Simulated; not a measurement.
# YNiC2 (Amm2): notebook

Aim: see how the results for YNiC2 move with the level of theory and the settings. Levels: revPBE+D3(BJ), revPBE+D4, BLYP+D3(BJ), LDA. Tasks: relaxation of cell and atoms.

All numbers are computed with an electronic-structure code; they aren't measurements. Logs are shortened: lines on timing, memory, paths and dates and some standing lists are left out, and cuts for length are marked.

## (1) The structure

It takes space group Amm2 (No. 38, orthorhombic). Conventional cell: a = 3.611 Å, b = 4.486 Å, c = 5.982 Å, α = 90.00°, β = 90.00°, γ = 90.00°. Y (site symmetry mm2) has 8 C at 2.64 to 2.67 Å and 6 Ni at 2.95 Å as nearest neighbours. Around Ni (site symmetry mm2) lie 4 C at 1.93 to 1.98 Å. C (site symmetry m) has 1 C at 1.37 Å as nearest neighbours.

The cell is a database's computed one.

## (2) Relaxation of cell and atoms, revPBE+D3(BJ), collinear spin, ferromagnetic start

Contents of input.yaml:

```yaml
crystal:
  lattice:
    - [3.61051776, 0.0, 0.0]
    - [0.0, 2.24279581, 2.99123466]
    - [0.0, -2.24279581, 2.99123466]
  atoms:
    - { symbol: "Y", position: [0.0, 0.00313647, 0.00313647] }
    - { symbol: Ni, position: [0.5, 0.61343209, 0.61343209], spin: 1.0 }
    - { symbol: C, position: [0.5, 0.15059106, 0.45584038] }
    - { symbol: C, position: [0.5, 0.45584038, 0.15059106] }
hamiltonian:
  xc: revpbe
  pseudopotentials: { kind: paw }
  dispersion: d3bj
magnetization:
  spin_polarized: true
kpoints:
  mp_grid: { grid: [7, 8, 8] }
scf:
  occupations: { method: fermi_dirac, width: 0.05 }
output:
  forces: true
  stress: true
relax:
  f_tol: 0.01
  max_steps: 40
  cell: { stress_tol: 0.05 }
```

Potentials or basis: built-in PAW.

Started as:

```bash
$ dft run input.yaml --threads 2 --pin off --max-ram 5632MiB --backend cpu --events-out ev --progress --plain --runs-dir out
```

Output:

```text
Warning: RAYON_NUM_THREADS=2 ignored (pool sized by the plan → 2); use --threads N
Engine: dft, x86_64-unknown-linux-gnu
Pseudopotentials: kind: paw
Pseudopotential: Y, paw, valence charge 11, recommended cutoff 420 eV (normal), Y.paw
Pseudopotential: Ni, paw, valence charge 18, recommended cutoff 420 eV (normal), Ni.paw
Pseudopotential: C, paw, valence charge 4, recommended cutoff 420 eV (normal), C.paw
Functional definition: revPBE
  parameter kappa = 1.245
  parameter beta = 0.06672455060314922
  exchange = pbe_x(kappa = kappa, mu = beta*pi^2/3)
  correlation = pbe_c(beta = beta)
Crystal: 4 atoms, lattice volume = 48.444 Å³
Basis set: ecut = 420 eV, 955 PW (Γ), exchange–correlation on 50×50×50 points (8 copies of the dense FFT grid, shifted against one another)
Bands: 23, of which v1, the nominal top of the filled ones, is band 19 counted from 1 (18 counted from 0)
Symmetry: 4 space group operations
Space group: Amm2 (ITA 38), of the structure as read, at distance tolerance 3.6e-5 Å
Magnetic group: BNS 38.187 (UNI 285), of the structure as read, at distance tolerance 3.6e-5 Å
k-points: 84 of 448 (time reversal used)
Non-local potential: Y, projectors of the file, l = 0: 3, l = 1: 2, l = 2: 2, l = 3: 1
Non-local potential: Ni, projectors of the file, l = 0: 3, l = 1: 2, l = 2: 3, l = 3: 1
Non-local potential: C, projectors of the file, l = 0: 2, l = 1: 2, l = 2: 1
PAW form: soft (Blöchl's): semilocal exchange-correlation on the pseudo side does not see the compensation charge
PAW frozen core: Y, regenerated for the run's functional, and the local potential with it (the file was generated under x = pbe(κ = 0.804, μ = 0.2195149727645171), c = pbe(β = 0.06672455060314922))
PAW frozen core: Ni, regenerated for the run's functional, and the local potential with it (the file was generated under x = pbe(κ = 0.804, μ = 0.2195149727645171), c = pbe(β = 0.06672455060314922))
PAW frozen core: C, regenerated for the run's functional, and the local potential with it (the file was generated under x = pbe(κ = 0.804, μ = 0.2195149727645171), c = pbe(β = 0.06672455060314922))
PAW one-centre angular grid: Y, 590 points (default); XC on 64 Gauss nodes
PAW one-centre angular grid: Ni, 590 points (default); XC on 64 Gauss nodes
PAW one-centre angular grid: C, 110 points (default); XC on 64 Gauss nodes
Initial density: superposition of atomic densities (chi_scale 0.1, normalization cell, long waves kept (reshape's long-wave potential 0.00 eV rms))
Starting moments: Σ|m| = 1 μB on 1 of 4 sites
Initial wavefunctions: pseudopotential atomic-orbital guess
Functional: x = revpbe(κ = 1.245, μ = 0.2195149727645171), c = pbe(β = 0.06672455060314922)
SCF iter   1: F=—  HF=-10205.111185 eV  |F-HF|=—  |Δ(HF+E_count)|=         —  Δρ=9.31e-2 (↑9.31e-2 ↓6.19e-2)  dr2=9.22e0  dr2_m=1.62e-1  M=0.561 μB ∫|m|=0.804 μB  β_m=0.30  ethr=3.10e-3  ⟨swp⟩=5.3  Hψ=14476  notcnv=0
Mixer restart at iter 1: flushing history
preconditioner: auto → Kerker (q_TF=auto, 2.608 Å⁻¹)  [metal: Δε(μ)=0.001 eV  Ē_g=11.962 eV  σ=0.050 eV  W_gap=0.01  n_scr=16 (ndim 8)  ℏωp=27.7 eV  f_vac=0.000  D(μ)=2.19/eV (n_scr^D=22)]
[... 138 lines left out ...]
SCF iter   5: F=—  HF=-10204.147736 eV  |F-HF|=—  |Δ(HF+E_count)|=  5.28e-11  Δρ=2.88e-7 (↑2.88e-7 ↓2.82e-7)  dr2=3.63e-11  dr2_m=4.65e-14  M=0.000 μB ∫|m|=0.000 μB  β_m=0.71  ethr=1.00e-12  ⟨swp⟩=2.0  Hψ=5406  notcnv=0
SCF iter   6: F=—  HF=-10204.147736 eV  |F-HF|=—  |Δ(HF+E_count)|=  1.86e-10  Δρ=1.61e-7 (↑1.61e-7 ↓1.57e-7)  dr2=2.37e-11  dr2_m=9.25e-15  M=0.000 μB ∫|m|=0.000 μB  β_m=0.63  ethr=1.00e-12  ⟨swp⟩=1.2  Hψ=3895  notcnv=0
SCF iter   7: F=-10204.147736 eV  HF=-10204.147736 eV  |F-HF|=2.55e-11  |Δ(HF+E_count)|=  5.09e-11  Δρ=1.43e-7 (↑1.43e-7 ↓1.41e-7)  dr2=3.13e-11  dr2_m=5.04e-16  M=-0.000 μB ∫|m|=0.000 μB  ethr=1.00e-12  ⟨swp⟩=3.0  Hψ=13955  notcnv=0
the starting moments were not kept: the SCF closed with an absolute magnetisation of 2.4e-8 μB, where they sum to 1 μB in size (1 site). That is at most 0.1 of that sum. Measured as dr2_m measures the in/out step, that magnetisation stands 2.9e-16 eV from none, at or under the dr2_threshold of 4.0e-11 eV: it is no larger than a step whose dr2_m would equal this threshold.
SCF 9 converged in 7 iterations: F = -10204.147736 eV  dr2 = 3.13e-11
relax step   9: F+E_penalty+E_count = -10204.14773590 eV  Δ(F+E_penalty+E_count) = +2.891e-5 eV  max|allowed force component| = 5.155e-4 eV/Å  Δτ_max = 0.0000 Å  P = -0.003 GPa  Ω = 47.219 Å³  stress off target by 6.03e-3 GPa  SCF on the basis re-selected at this cell (its energy is not comparable with the rows above)  (7 SCF iters)
basis re-selected at this cell: Δ(F+E_penalty+E_count) = +2.891e-5 eV, ΔP = -0.001 GPa vs the last step (what re-selecting the basis moved, of the pressure what is left beyond the Pulay correction that the steps carried, after the strain that the cell walked since its last selection, with what the two solves' SCF thresholds leave and, on support functions, any second-order correction that the steps lacked; it is no measure of the basis error at this ecutwfc). This SCF's stress stands 6.03e-3 GPa from its target on what of the cell is left free (relax.cell.stress_tol is 5.00e-2 GPa) and its largest allowed force component is 5.15e-4 eV/Å (relax.f_tol is 1.00e-2 eV/Å): within both
SCF converged after 7 iterations
Magnetization: -0.0000 μB (18.5000 up, 18.5000 down)
Absolute magnetization: 0.0000 μB (∫|ρ↑−ρ↓|, with the PAW one-centre terms)
Spin contamination: 0.0000 ħ² per cell (⟨S²⟩ above its minimum at these occupations)
Per-site moments (μB) at R_I (Å): [(1.1137687303858493e-9, 1.0756871157273626), (-7.942703801260402e-9, 0.7949124631233279), (-9.052095451156011e-10, 0.5665719845237029), (-9.052093660518545e-10, 0.5665719845237029)]
Free energy (F): -10204.147736 eV
Harris-Foulkes:  -10204.147736 eV  (|F-HF|=2.55e-11)
Internal energy: -10204.140798 eV  (E = F + TS)
E sigma→0 (E₀):  -10204.144267 eV
Entropy (-TS):   -0.006938 eV (-1.734 meV/atom)
Fermi energy:    14.525577 eV
--- Per-component energies (eV) ---
  E_band       = -389.059319
  E_kinetic    = 769.944143
  E_local      = -5177.324312  (includes V_loc(G=0)·N_el)
  E_nonlocal   = 734.205338
  E_hartree    = 2150.635755
  E_xc         = -357.998630
  E_vxc        = -432.076663  (∫ρ·V_xc dr)
  E_paw        = -4660.321590  (= ΣΔE_a)
  E_vpaw       = -585.079403  (= ΣTr[D̂ρ^β])
  E_aug_tail   = 0.000553  (compensation charges beyond the density's cutoff)
  E_ewald      = -3660.831273
  E_disp       = -2.344247  (pairwise vdW)
  E_core_change = -0.106535  (= ΣΔE_core)
  E_smearing   = -0.006938  (= −TS)
  E_closure    = -0.000000  (closes the sum)
  Σ components = -10204.147736   (vs F -10204.147736, Δ=0.00e0)
--- Forces (eV/Å), atoms counted from 1 ---
  atom   1  Y     -0.00000000     0.00000000    -0.00012045
  atom   2  Ni     0.00000000     0.00000000     0.00014859
  atom   3  C     -0.00000000     0.00051550    -0.00001435
  atom   4  C     -0.00000000    -0.00051550    -0.00001435
  max |Σ_I F_I| component: 5.59e-7 eV/Å
--- Stress (GPa, compression-positive) ---
       -0.001793       0.000000       0.000000
        0.000000      -0.001180      -0.000000
        0.000000      -0.000000      -0.006031
  P = ⅓ Tr σ = -0.0030 GPa (-0.030 kbar)
--- Relaxed structure (7 steps of the walk, 6 accepted, 2 SCFs on fresh bases) ---
  F+E_penalty+E_count = -10204.14773590 eV   max|allowed force component| = 5.155e-4 eV/Å   (the final SCF, on the basis selected at the relaxed cell)
  cell:  # Å, volume = 47.2189 Å³
    - [3.523075604611709, 0.0, 0.0]
    - [0.0, 2.2454812910510493, 2.9843810134715554]
    - [0.0, -2.2454812910510493, 2.9843810134715554]
  atoms:
    - { symbol: Y, position: [-5.334220941173921e-35, 0.002535840040527946, 0.002535840040527946] }
    - { symbol: Ni, position: [0.49999999999999994, 0.6135950433602566, 0.6135950433602566] }
    - { symbol: C, position: [0.49999999999999994, 0.150515466216382, 0.45635365038283326] }
    - { symbol: C, position: [0.49999999999999994, 0.45635365038283326, 0.150515466216382] }
```

Run time: 26 s. Hardware: 2 threads of AMD EPYC 9R45 (Zen 5), shared host; peak memory 0.63 GiB.

Results:

```
Free energy                            : -10204.1477 eV
Relaxed volume                         : 11.80 Å³/atom
Relaxed cell                           : a = 3.523 Å, b = 3.735 Å, c = 3.735 Å, α = 73.92°, β = 90.00°, γ = 90.00°
Space group after relaxing (to 0.05 Å) : Amm2 (No. 38)
Energy gained by relaxing              : 5.1 meV/atom
Ionic steps                            : 8
Pressure after relaxing                : 0.0 GPa
Net moment                             : 0.00 μB per cell
Absolute moment                        : 0.00 μB per cell
```

The path:
```csv
step,energy change (eV),largest force (eV/Å),volume (Å³)
1,0.0000,0.1641,48.44
2,-0.0213,0.0667,47.32
3,-0.0216,0.0280,47.24
4,-0.0217,0.0145,47.23
5,-0.0217,0.0021,47.23
6,-0.0203,0.0015,47.23
7,-0.0204,0.0006,47.22
8,-0.0203,0.0005,47.22
```

Final structure:
```
Y Ni C
1.0
     3.52308    0.00000    0.00000
     0.00000    2.24548    2.98438
     0.00000   -2.24548    2.98438
Y Ni C
1 1 2
Direct
  0.00000 0.00254 0.00254
  0.50000 0.61360 0.61360
  0.50000 0.15052 0.45635
  0.50000 0.45635 0.15052
```

Caveat: the plane-wave basis is chosen anew once the cell has moved, so the energies of steps on either side of that aren't comparable; the PAW data sets come from PBE, with cores solved anew for the run's functional, which leaves a small shift of forces and pressure; the starting moments weren't kept.

(Part 1 of 2 ends here.)
